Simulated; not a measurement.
ZnCdSe2:

```xyz
4
Lattice="4.1505 0.0000 0.0000 0.0000 4.1505 0.0000 0.0000 0.0000 5.9620" Properties=species:S:1:pos:R:3 pbc="T T T"
Cd    0.0000    0.0000    0.0000
Se    2.0752    0.0000    1.6331
Se    0.0000    2.0752    4.3289
Zn    2.0752    2.0752    2.9810
```

The cell comes from a database or a generator and needn't be the stable form of this composition.

Base run:

| Property | Result |
| --- | --- |
| Program | unnamed code |
| Functional | HSE06 form with a typed share of exact exchange |
| Potentials or basis | built-in PAW |
| Cutoff | 420 eV (not typed: the program's choice for these potentials) |
| k mesh | 4 × 4 × 3 |
| Occupations | fermi-dirac, width 0.05 eV |
| Spin | no spin polarisation |

Its results: band gap on the k mesh 1.39 eV, direct; pressure 1.0 GPa; largest force 0.070 eV/Å.

Problem. After a change of settings the same cell gave: band gap on the k mesh 1.18 eV, direct; pressure 1.3 GPa; largest force 0.055 eV/Å. Which change was it?
A. share of exact exchange from 0.15 to 0.1
B. share of exact exchange from 0.15 to 0.2
C. share of exact exchange from 0.15 to 0.05

Solution. A.

Caveats: odd divisions of the mesh miss points on the zone boundary, where band edges often lie, so the gap on the mesh can be too wide; the PAW data sets come from PBE, with cores solved anew for the run's functional, which leaves a small shift of forces and pressure; the thresholds are loose for stress.

Time and hardware: 4 timed runs behind this (inputs of 4 atoms) needed 52 to 86 s of wall time each, on 2 threads of Intel Xeon at 2.7 GHz. Launch command: `dft run input.yaml --threads 2 --pin off --max-ram 5632MiB --backend cpu --events-out ev --progress --plain --runs-dir out`. The hosts were shared, and the program was a development build.
